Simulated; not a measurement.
Crystal: NiO2.

```xyz
3
Lattice="2.4377 -1.4070 0.0000 2.4377 1.4070 0.0000 -1.6073 0.0000 4.5253" Properties=species:S:1:pos:R:3 pbc="T T T"
Ni    0.0000    0.0000    0.0000
O     3.2268    0.0000    1.0453
O     0.0413    0.0000    3.4800
```

Base run:

| Item | Value |
| --- | --- |
| Program | unnamed code |
| Functional | r2SCAN |
| Potentials or basis | built-in PAW |
| Cutoff | 500 eV |
| Density cutoff | 2000 eV |
| k mesh | 8 × 8 × 4 |
| Occupations | gaussian, width 0.05 eV |
| Spin | collinear spin, ferromagnetic start |
| Starting moments | [1.0, 0.0, 0.0] μB |
| Hubbard terms | Ni d U = 5 eV |

Its results: band gap on the k mesh none (metal or under the smearing width); pressure -5.5 GPa; net moment 0.00 μB per cell; site moments Ni +1.03; O -0.50 μB; largest force 1.321 eV/Å.

**Question.** The run is repeated on the same cell with these changes: hubbard terms from Ni d U = 5 eV to Ni d U = 7 eV. What comes out?

**Answer.** Band gap on the k mesh none (metal or under the smearing width); pressure 2.6 GPa; net moment 0.00 μB per cell; site moments Ni +1.28; O -0.62 μB; largest force 0.755 eV/Å.

Caveats: the magnetic or orbital state may not be the lowest; the PAW data sets come from PBE, with cores solved anew for the run's functional, which leaves a small shift of forces and pressure; forces of over 1 eV/Å show positions far from the minimum, so gaps and moduli don't describe the material at rest (some runs).

Not every run made on this cell is shown here.

Of two timed runs behind this (r2SCAN+U single point; inputs of 3 atoms), the shorter took 43 s of wall time and the longer 1.9 min, on 2 threads of Arm Neoverse V2. Launch command: `dft run input.yaml --threads 2 --pin off --max-ram 5632MiB --backend cpu --events-out ev --progress --plain --runs-dir out`. The hosts were shared, so the times are rough. The program was a development build.
